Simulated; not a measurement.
## K2Se under changes of volume

One of the cells (37.690 Å³/atom); the others are scaled copies at fixed shape and fractional positions:

```
CELL_PARAMETERS angstrom
0.00000 3.83800 3.83800
3.83800 0.00000 3.83800
3.83800 3.83800 0.00000
ATOMIC_POSITIONS crystal
Se 0.00000 0.00000 0.00000
K 0.75000 0.75000 0.75000
K 0.25000 0.25000 0.25000
```

* Program: an electronic-structure code
* Functional: PBE
* Potentials or basis: all-electron LAPW, scalar-relativistic
* Cutoff: 126 eV (chosen from the basis error)
* Basis error allowed: 0.001 eV/atom
* k mesh: 6 × 6 × 6
* Occupations: fermi-dirac, width 0.05 eV
* Spin: no spin polarisation

```tsv
volume (Å³/atom)	energy over the lowest point (meV/atom)	pressure (GPa)	gap on the mesh (eV)
35.428	16.31	1.7	2.29
36.182	9.32	1.3	2.24
36.936	4.41	0.8	2.20
37.690	1.37	0.5	2.15
38.444	0.00	0.1	2.11
39.197	?	?	?
39.951	1.67	-0.5	2.03
```

Task: What does the run at 39.197 Å³/atom give?

Result: Energy over the lowest point 0.15 meV/atom; pressure -0.2 GPa; gap on the mesh 2.07 eV.

Worked out: A Birch-Murnaghan fit of order 3 (a polynomial in V^(-2/3)) to the other rows has its minimum at 38.74 Å³/atom with B0 = V·E''(V) = 15.9 GPa and B' = 4.3. It gives 0.15 meV/atom at 39.197 Å³/atom, against the run's 0.15, and -dE/dV = -0.2 GPa, against -0.2. A straight line through the other rows of the gap, of slope -2.16 eV per unit of ln V, gives 2.07 eV, against the run's 2.07.

Energies are extrapolated to zero smearing.

A mesh can miss the band edges. Spin-orbit coupling on Se is left out.

Cost: 7 timed runs behind this (PBE single point; inputs of 3 atoms) took 2.1 to 2.2 s of wall time each (median 2.2 s), on 2 threads of Arm Neoverse V2. Launch command: `dft run input.yaml --threads 2 --pin off --max-ram 6144MiB --backend cpu --events-out ev --progress --plain --runs-dir out`. The hosts were shared with other jobs. The program was a development build.
